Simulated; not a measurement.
SrC$_{2}$: do energies and stresses tell the same story?

Method: DFT PBE, scalar-relativistic, plane waves, PAW.

Settings: cutoff 420 eV, Γ-centred mesh 10×10×10 on the computed 3-atom cell, Gaussian smearing of 0.02 eV; no spin polarisation.

Relaxed cell: I4/mmm, a = 4.123 Å, b = 4.123 Å, c = 6.806 Å, α = 90.00°, β = 90.00°, γ = 90.00°, 3 atoms in the primitive cell. Whether it is the stable form of this composition wasn't checked.

Energies at zero smearing and pressures from the stress tensor, at volumes with shape and atoms relaxed:
| V (Å³/atom) | E − E(first) (meV/atom) | P (GPa) |
| --- | --- | --- |
| 16.970 | 0.00 | 7.93 |
| 17.548 | -23.98 | 5.43 |
| 18.127 | -39.66 | 3.31 |
| 18.705 | -48.29 | 1.52 |
| 19.284 | -50.96 | 0.00 |
| 19.862 | -48.58 | -1.29 |
| 20.441 | -41.91 | -2.38 |
| 21.212 | -27.51 | -3.57 |

Check P = −dE/dV between neighbouring volumes, and get the bulk modulus from the pressures alone.

With 1 eV/Å³ = 160.2 GPa:
```csv
middle V (Å³/atom),−ΔE/ΔV (GPa),mean P (GPa)
17.259,6.641,6.678
17.837,4.342,4.371
18.416,2.391,2.417
18.994,0.738,0.760
19.573,-0.657,-0.645
20.151,-1.847,-1.834
20.826,-2.991,-2.974
```

The two differ by 0.04 GPa at most. The mean of two end pressures misses the average over a step by about ΔV² P″/12, up to 0.03 GPa here; with that taken off 0.01 GPa remains. Around V = 19.284 Å³/atom, the two neighbours give B = −V ΔP/ΔV = 19.284 × 2.81 / 1.157 = 46.8 GPa, against B0 = 46.5 GPa from the Birch–Murnaghan fit of the energies.

Wall times with 3 atoms in the input, where recorded: PBE cell relaxation, 13 s on 2 threads of Arm Neoverse V1; PBE fixed-volume relaxation (7 runs), 17 to 23 s each on one thread of Intel Xeon Platinum 8488C (Sapphire Rapids); PBE single point, 43 s on one thread of Intel Xeon Platinum 8488C (Sapphire Rapids). This isn't a like-for-like benchmark. The hosts were shared, so the times are rough. The program was a development build.
